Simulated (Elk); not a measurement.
Computed with DFT, PBE, all-electron APW+lo, Dirac cores, scalar-relativistic bands in Elk 11.2.3 with local patches.

Fixed geometries (conventional cell, sites, source; prototypes and MP cells may be hypothetical) and settings:

CuCl: Fm-3m, a = 5.11 Å, b = 5.11 Å, c = 5.11 Å, α = 90.00°, β = 90.00°, γ = 90.00°; Cu 4a (0.000 0.000 0.000), Cl 4b (0.500 0.000 0.000); MP-relaxed cell mp-571386; 8×8×8 k mesh, smearing 0.014 eV, no spin
KCl: Fm-3m, a = 6.31 Å, b = 6.31 Å, c = 6.31 Å, α = 90.00°, β = 90.00°, γ = 90.00°; K 4a (0.000 0.000 0.000), Cl 4b (0.500 0.000 0.000); COD 9003114, measured; 7×7×7 k mesh, smearing 0.027 eV, no spin
LiCl: Fm-3m, a = 5.13 Å, b = 5.13 Å, c = 5.13 Å, α = 90.00°, β = 90.00°, γ = 90.00°; Li 4a (0.000 0.000 0.000), Cl 4b (0.500 0.000 0.000); COD 1011314, reported, may be off; 9×9×9 k mesh, smearing 0.027 eV, no spin
RbCl: Fm-3m, a = 6.62 Å, b = 6.62 Å, c = 6.62 Å, α = 90.00°, β = 90.00°, γ = 90.00°; Rb 4a (0.000 0.000 0.000), Cl 4b (0.500 0.000 0.000); MP-relaxed cell mp-23295; 6×6×6 k mesh, smearing 0.014 eV, no spin

The table gives the Cl 2p3/2 Kohn–Sham level below the valence-band top.

```csv
compound,level,sphere charge
CuCl (Fm-3m),?,15.44 e in 2.12 bohr
KCl (Fm-3m),181.56 eV,15.69 e in 2.20 bohr
LiCl (Fm-3m),182.18 eV,15.72 e in 2.20 bohr
RbCl (Fm-3m),181.48 eV,15.68 e in 2.20 bohr
```

Task: Fill in "level" for the row "CuCl (Fm-3m)".

Result: 185.98 eV.

Run times: 4 timed runs behind this (inputs of 2 atoms) needed 28 to 90 s of wall time each, on one thread of Arm Neoverse N1 or Arm Neoverse V1 (where recorded). Launch command of the longest: `OMP_NUM_THREADS=1 elk`. Some hosts were shared with other jobs.
